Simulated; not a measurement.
## Relaxing NbH₂

All numbers below come from an electronic-structure code, DFT PBE, scalar-relativistic, plane waves, PAW. Run with 420 eV cutoff, 16×16×16 k-mesh, Gaussian smearing of 0.10 eV, no spin polarisation.

What was changed in ZrH2: Zr → Nb on all its sites, cell and atoms relaxed.

Input:

```yaml
crystal:
  lattice:
    - [0.0, 2.2808902817, 2.2808902817]
    - [2.2808902817, 0.0, 2.2808902817]
    - [2.2808902817, 2.2808902817, 0.0]
  atoms:
    - { symbol: Nb, position: [0.0, 0.0, 0.0] }
    - { symbol: H, position: [0.75, 0.75, 0.75] }
    - { symbol: H, position: [0.25, 0.25, 0.25] }
basis:
  ecutwfc: 420
kpoints:
  mp_grid: { grid: [16, 16, 16] }
hamiltonian:
  xc: pbe
scf:
  occupations: { method: gaussian, width: 0.1 }
output:
  forces: true
  stress: true
  eigenvalues: true
relax:
  adjacent_minimum: "off"
  f_tol: 0.01
  max_steps: 60
  cell: { stress_tol: 0.1 }
```

F is the free energy. Steps run on the plane waves of an earlier cell, but the last one, and at times one on the way, on a freshly chosen basis, so a repeated geometry can differ a little in energy.

Steps:

```tsv
step	F − F(1) (eV)	largest force component (eV/Å)	V (Å³/atom)	P (GPa)
1	0.0000	0.000	7.911	-0.23
2	-0.0001	0.000	7.886	0.32
3	-0.0001	0.000	7.901	0.00
4	0.0000	0.000	7.901	0.00
```

Relaxed structure:

```cif
data_structure
_symmetry_space_group_name_H-M 'P 1'
_symmetry_Int_Tables_number 1
_cell_length_a 3.2243
_cell_length_b 3.2243
_cell_length_c 3.2243
_cell_angle_alpha 60.000
_cell_angle_beta 60.000
_cell_angle_gamma 60.000
_cell_volume 23.70
loop_
_atom_site_label
_atom_site_type_symbol
_atom_site_fract_x
_atom_site_fract_y
_atom_site_fract_z
_atom_site_occupancy
Nb1 Nb 0.00000 0.00000 0.00000 1
H1 H 0.75000 0.75000 0.75000 1
H2 H 0.25000 0.25000 0.25000 1
```

The structure is cubic, space group Fm-3m (No. 225). The conventional cell has a = 4.560 Å, b = 4.560 Å, c = 4.560 Å, α = 90.00°, β = 90.00°, γ = 90.00°. Around Nb (site symmetry m-3m) lie 8 H at 1.97 Å. H (site symmetry -43m) is surrounded by 4 Nb at 1.97 Å.

The run converged. The run took about 11 core-seconds.